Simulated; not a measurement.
**Property card for ZrGa3**

Level of theory: DFT PBEsol, scalar-relativistic, plane waves, PAW.

Settings: cutoff 420 eV, Γ-centred mesh 14×14×14 on the computed 4-atom cell, Gaussian smearing of 0.10 eV; no spin polarisation.

The structure is relaxed at this level of theory with its symmetry kept. Whether it is the stable form of this composition wasn't checked.

```
Zr Ga
1.0
    -1.93090    1.93090    4.51887
     1.93090   -1.93090    4.51887
     1.93090    1.93090   -4.51887
Zr Ga
1 3
Direct
  0.00000 0.00000 0.00000
  0.50000 0.50000 0.00000
  0.75000 0.25000 0.50000
  0.25000 0.75000 0.50000
```

Formation energy from the elements' standard states (uncorrected)?

-0.540 eV/atom.

Density of states at the Fermi level?

1.12 states/eV per cell.

Löwdin character within 0.5 eV of the Fermi level?

Zr 4d 58 %, Ga 4p 35 %.

Bulk modulus?

110 GPa.

Its pressure derivative?

4.5.

Bader charges (e)?

Zr (1 in the cell) 1.10, Ga (1 in the cell) -0.44, Ga (2 in the cell) -0.33.

Time and hardware: 11 of the runs behind this (inputs of 2 to 4 atoms) took 1.2 s to 3.2 min of wall time each (median 1.9 min), on 1 to 4 threads of Arm Neoverse V1 or Arm Neoverse V2 (where recorded). Some hosts were shared, and the program was a development build.
